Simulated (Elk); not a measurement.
**LuH2: levels along high-symmetry lines**

```
Lu H
1.0
     0.00000    2.51650    2.51650
     2.51650    0.00000    2.51650
     2.51650    2.51650    0.00000
Lu H
1 2
Direct
  0.00000 0.00000 0.00000
  0.25000 0.25000 0.25000
  0.75000 0.75000 0.75000
```

Atoms are numbered in the order listed.

The geometry is COD entry 9009021, unchecked; take it as a test cell.

No spin–orbit coupling, which matters for the heavy atoms here.

Computed with DFT, PBE, all-electron APW+lo, Dirac cores, scalar-relativistic bands (Elk 11.2.3 with local patches).

Numerical set-up: a Γ-centred 8×8×8 k mesh, Fermi–Dirac smearing of 0.0272 eV, R·Kmax = 8 on the mean sphere radius, lmax = 10, no spin polarisation; no run of a second program bears this one out, and levels, gaps and moments can depend on Elk's basis and start.

Points in fractions of the reciprocal vectors of this cell: Γ (0, 0, 0), X (0.5, 0, 0.5), U (0.625, 0.25, 0.625), K (0.375, 0.375, 0.75), L (0.5, 0.5, 0.5), W (0.5, 0.25, 0.75). The path joins them by straight lines in the order Γ–X–U–K–Γ–L–W–X; legs that retrace an earlier one aren't tabulated. Energies are in eV from the Fermi level.

(1) Is there a gap?

(2) List the levels between -5 and 5 eV at the symmetry points.

Results:

(1) none: with an odd electron count and no spin polarisation the bands can't all be full, a metal in this set-up (spin order or a larger cell could open a gap).

(2) 
Γ: -4.96 (×3), -0.69, 1.36 (×3), 4.17 (×2)
X: -5.00, -4.99 (×2), -4.10, -2.37
U: -5.00, -4.98, -4.89, -4.33, -1.45, 3.61, 3.99
K: -5.00, -4.98, -4.89, -4.33, -1.45, 3.61, 3.99
L: -4.98 (×2), -4.96, -4.03, 1.42 (×2), 4.78
W: -5.00 (×2), -4.61 (×2), -1.13, 1.67

Time and hardware: the Elk run behind this (3 atoms in its input) needed 78 s of wall time on one thread (processor not recorded).
